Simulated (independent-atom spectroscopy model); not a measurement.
Simulated without chemical shifts from Dirac-Slater cross sections, dipole angular factors and TPP-2M paths; analyser transmission is flat. The TPP-2M gap parameter is set to 0, which shortens the paths if the solid is an insulator. At this photon energy non-dipole terms are ignored and TPP-2M is extrapolated. Listed are full shells bound by more than 14 eV, with kinetic energy above 150 eV and area above 1 % of the strongest (a doublet is listed only if both partners pass the cuts on binding and kinetic energy, and then whole if its stronger partner passes 1 %); Auger lines and the 2s levels of N, O and F are left out, and shallow levels are bands in real solids. Conditions: photon energy 9251.7 eV, 90° between source and analyser; density 7.641 g/cm³.

Q: Which composition gives this spectrum?

| binding energy (eV) | relative intensity |
| --- | --- |
| 66.2 | 1.0 |
| 68.0 | 0.56 |
| 95.6 | 7.3 |
| 110.8 | 3.1 |
| 153.2 | 4.7 |
| 160.7 | 3.1 |
| 166.5 | 1.7 |
| 229.6 | 6.1 |
| 528.2 | 5.1 |
| 537.5 | 3.7 |
| 766.4 | 23.9 |
| 812.7 | 13.7 |
| 852.7 | 7.4 |
| 870.0 | 4.0 |
| 940.0 | 20.9 |
| 1008.6 | 19.8 |
| 1433.9 | 19.9 |
| 1474.3 | 11.0 |
| 1652.0 | 33.6 |
| 4132.0 | 100.0 |
| 4380.0 | 55.7 |
| 4698.0 | 62.1 |
| 8333.0 | 47.3 |

In this model the signal per atom, relative to the largest, is 0.473 for the peak at 8333.0, 1.00 for the peak at 4132.0, 0.336 for the peak at 1652.0.

A. Ni₂Sb₂Se₃
B. NiSbSe
C. Ni₂Sb₃Se₂
D. Ni₂Sb₃Se

A: B. Assignments: 66.2 Ni 3p3/2, 68.0 Ni 3p1/2, 95.6 Sb 4p, 110.8 Ni 3s, 153.2 Sb 4s, 160.7 Se 3p3/2, 166.5 Se 3p1/2, 229.6 Se 3s, 528.2 Sb 3d5/2, 537.5 Sb 3d3/2, 766.4 Sb 3p3/2, 812.7 Sb 3p1/2, 852.7 Ni 2p3/2, 870.0 Ni 2p1/2, 940.0 Sb 3s, 1008.6 Ni 2s, 1433.9 Se 2p3/2, 1474.3 Se 2p1/2, 1652.0 Se 2s, 4132.0 Sb 2p3/2, 4380.0 Sb 2p1/2, 4698.0 Sb 2s, 8333.0 Ni 1s. Intensity over signal per atom gives Ni 47.3/0.473 ≈ 100, Sb 100.0/1.00 ≈ 100, Se 33.6/0.336 ≈ 100, in the ratio 1 : 1 : 1.
